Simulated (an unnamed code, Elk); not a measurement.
Core levels of NbRu

```yaml
crystal:
  lattice:
    - [3.00000, 0.00000, 0.00000]
    - [0.00000, 3.00000, 0.00000]
    - [0.00000, 0.00000, 3.38000]
  atoms:
    - { symbol: Nb, position: [0.00000, 0.00000, 0.00000] }
    - { symbol: Ru, position: [0.50000, 0.50000, 0.50000] }
```

Atom numbers follow the list: Nb1, Ru2.

The cell comes from COD entry 1538200, which wasn't checked; take it as a given geometry.

Spin polarisation is left out, and whether a magnetic state lies lower isn't shown here.

Computed with Elk 11.2.3 with local patches, DFT, PBE, all-electron APW+lo, Dirac cores, scalar-relativistic bands.

Settings: a Γ-centred 10×10×9 k mesh, Fermi–Dirac smearing of 0.0272 eV, R·Kmax = 8 on the mean sphere radius, lmax = 10, no spin polarisation; the unnamed code's LAPW agrees with Elk's plain run of this crystal in finding no gap (where the two part, Elk's levels and gaps are left out).

Levels are Kohn–Sham eigenvalues in eV below the Fermi level. Cores are solved by the Dirac equation on point nuclei, without Breit or QED terms; the bands are scalar-relativistic. These are initial-state values: measured binding energies are usually larger (except deep s levels of the heaviest atoms), while splittings and shifts carry over better.

Nb1 (sphere radius 2.36 bohr, 38.61 e inside): 1s 18796.9, 2s 2626.2, 2p1/2 2409.8, 2p3/2 2314.0, 3s 435.67, 3p1/2 354.20, 3p3/2 338.69, 3d3/2 194.89, 3d5/2 192.00
Ru2 (sphere radius 2.36 bohr, 42.36 e inside): 1s 21923.1, 2s 3148.7, 2p1/2 2909.1, 2p3/2 2778.2, 3s 551.79, 3p1/2 458.86, 3p3/2 436.64, 3d3/2 272.23, 3d5/2 267.90

What are the spin–orbit splittings of the core shells of Nb1?

2p 95.8 eV, 3p 15.5 eV, 3d 2.9 eV.

Shifts from these values (positive: deeper below the Fermi level) under changes of the run:

```csv
change,Nb1 1s (eV),Nb1 3d5/2 (eV),Ru2 1s (eV),Ru2 3d5/2 (eV)
volume scaled by 0.9405,-0.23,-0.20,-0.01,+0.02
functional AM05,-24.92,+0.04,-27.10,+0.09
volume scaled by 1.06,+0.21,+0.18,+0.01,-0.02
functional revPBE,+0.97,0.00,+1.01,-0.02
volume scaled by 0.97,-0.11,-0.10,-0.01,+0.01
volume scaled by 1.03,+0.11,+0.09,0.00,-0.01
```

Wall time with 2 atoms in the input: unnamed code, 33 s, on one thread (processor not recorded). Time covers all that its run computed. The unnamed code was a development build.
